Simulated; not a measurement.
# Does relaxation matter for the field gradients of MgF2 with Te replacing F?

Start: a supercell of MgF2 (rutile type, P4_2/mnm) built from a computed structure from the Materials Project (it need not be an observed phase), with all atoms left at the host's positions.

Space group Pmm2 (No. 25); a = 6.5269, b = 9.1434, c = 6.5269 Å.

```csv
site,Wyckoff,site symmetry,x,y,z
Mg1,2g,m..,0.0000,0.1667,0.5000
Mg2,1b,mm2,0.0000,0.5000,0.5000
Mg4,2h,m..,0.5000,0.1667,0.0000
Mg5,1d,mm2,0.5000,0.5000,0.0000
Mg7,1a,mm2,0.0000,0.0000,0.0000
Mg8,2g,m..,0.0000,0.3333,0.0000
Mg10,1c,mm2,0.5000,0.0000,0.5000
Mg11,2h,m..,0.5000,0.3333,0.5000
Te,1a,mm2,0.0000,0.0000,0.6971
F14,2g,m..,0.0000,0.3333,0.6971
F16,1c,mm2,0.5000,0.0000,0.1971
F17,2h,m..,0.5000,0.3333,0.1971
F19,4i,1,0.6971,0.1667,0.5000
F20,2f,.m.,0.6971,0.5000,0.5000
F22,4i,1,0.1971,0.1667,0.0000
F23,2f,.m.,0.1971,0.5000,0.0000
F25,1a,mm2,0.0000,0.0000,0.3029
F26,2g,m..,0.0000,0.3333,0.3029
F28,1c,mm2,0.5000,0.0000,0.8029
F29,2h,m..,0.5000,0.3333,0.8029
```

One atom of each set is listed; the run and its k-mesh use a cell of 36 atoms with edges of 6.53, 6.53, 9.14 Å.

All values are calculated (DFT, PBE, plane waves and PAW, scalar-relativistic, 420 eV cutoff, Γ-centred 3×3×2 k-points, Fermi–Dirac smearing 0.01 eV, cell charge -1), not measured.

The largest force at the start is 13 eV/Å. Relaxing the ions at fixed cell moves them by 0.463 Å at most (atom 7, Mg) and 0.227 Å rms.

```tsv
site	moved (Å)	first shell before	first shell after	V_zz before (10²¹ V/m²)	η before
Mg1	0.360	5 F at 1.98–1.99 Å, 1 Te at 1.99 Å	5 F at 1.89–2.02 Å, 1 Te at 2.47 Å	-3.15	0.18
Mg2	0.003	6 F at 1.98–1.99 Å	6 F at 1.89–1.98 Å	0.63	0.80
Mg7	0.463	5 F at 1.98–1.99 Å, 1 Te at 1.98 Å	5 F at 1.70–2.13 Å, 1 Te at 2.27 Å	-4.18	0.17
Mg8	0.107	6 F at 1.98–1.99 Å	6 F at 1.94–2.01 Å	0.75	0.27
Mg10	0.048	6 F at 1.98–1.99 Å	6 F at 1.99–2.08 Å	0.59	0.36
Mg11	0.078	6 F at 1.98–1.99 Å	6 F at 1.92–2.00 Å	0.67	0.73
Te	0.169	3 Mg at 1.98–1.99 Å	3 Mg at 2.27–2.47 Å	-26.7	0.78
F14	0.106	3 Mg at 1.98–1.99 Å	3 Mg at 1.89–2.01 Å	-4.10	0.95
F16	0.034	3 Mg at 1.98–1.99 Å	3 Mg at 1.98–1.99 Å	-5.04	0.23
F19	0.245	3 Mg at 1.98–1.99 Å	3 Mg at 1.92–2.08 Å	-4.79	0.38
F22	0.423	3 Mg at 1.98–1.99 Å	3 Mg at 1.97–2.13 Å	-5.77	0.37
F25	0.190	3 Mg at 1.98–1.99 Å	3 Mg at 1.70–1.96 Å	-3.41	0.95
F26	0.256	3 Mg at 1.98–1.99 Å	3 Mg at 1.89–1.98 Å	-4.65	0.37
```

Problem. What are V_zz and η after the relaxation?

Solution. 

```tsv
site	V_zz after	η after	change of V_zz
Mg1	-2.09	0.28	+1.06
Mg2	1.08	0.10	–
Mg7	-6.56	0.11	-2.38
Mg8	-1.01	0.10	–
Mg10	1.17	0.84	+0.58
Mg11	-0.85	0.20	–
Te	-12.42	0.19	+14.24
F14	5.08	0.55	–
F16	-4.70	0.45	+0.34
F19	-5.37	0.52	-0.58
F22	-5.74	0.37	+0.03
F25	5.78	0.03	–
F26	-4.38	0.86	+0.27
```

The largest change of V_zz along a kept axis is on Te, from -26.7 to -12.42. In per cent, |V_zz| changes by -34 to +98 on Mg, -53 on Te, -7 to +12 on F (all sites that start above 0.5, bar those whose gradient vanishes or changes sign or whose main axis turns by over 40°). Where |V_zz| stays above 0.1 and the axes keep their order, η moves most on F26, from 0.37 to 0.86. On Te, Mg10 V_xx and V_yy change places (or their axes turn by over 50°), so the two values of η hide a larger change. On F14, F25, Mg8, Mg11, Mg2 the largest principal value lies along another axis in the second run, so the two V_zz can't be compared directly. The table leaves out 7 of the 20 sites, with |V_zz| up to 6.70; their tensors move by 0.81 at most along any direction. The statements above cover all sites. The host's own positions weren't relaxed first, so part of the change far from the defect can be the host's relaxation.

The defect repeats with the cell of 36 atoms, so it feels its images: sites between two images don't show the values beside a lone defect, and zeros or small values of η there can come from the images' arrangement. F and Mg carry a gradient in the pure host already, so the values there aren't the defect's effect alone. A uniform background compensates the cell's charge. Without spin–orbit coupling the gradients at and beside Te can be off by some per cent, at some sites by more.
Before: The cell keeps the host's lattice, where the PBE pressure is 21 GPa (in a charged cell this depends on the convention for the mean potential). The neighbours have not yet relaxed around the defect (largest force 13 eV/Å), so the values at and beside it are those of a strained start, not of the defect in a real crystal.
After: The relaxation keeps the site symmetry mm2 of the start, so the impurity can move only along its axis; a start off the site could end lower. The cell keeps the host's lattice, where the PBE pressure is 14 GPa (in a charged cell this depends on the convention for the mean potential).

Of two timed runs behind this (inputs of 36 atoms), the shorter needed 2 min of wall time and the longer 7.8 min, on one thread of Arm Neoverse V1. Launch command: `dft run input.yaml --threads 1 --pin off --max-ram 3072MiB --backend cpu --events-out ev --progress --plain --runs-dir out`. The machines were shared with other jobs. The program was a development build.
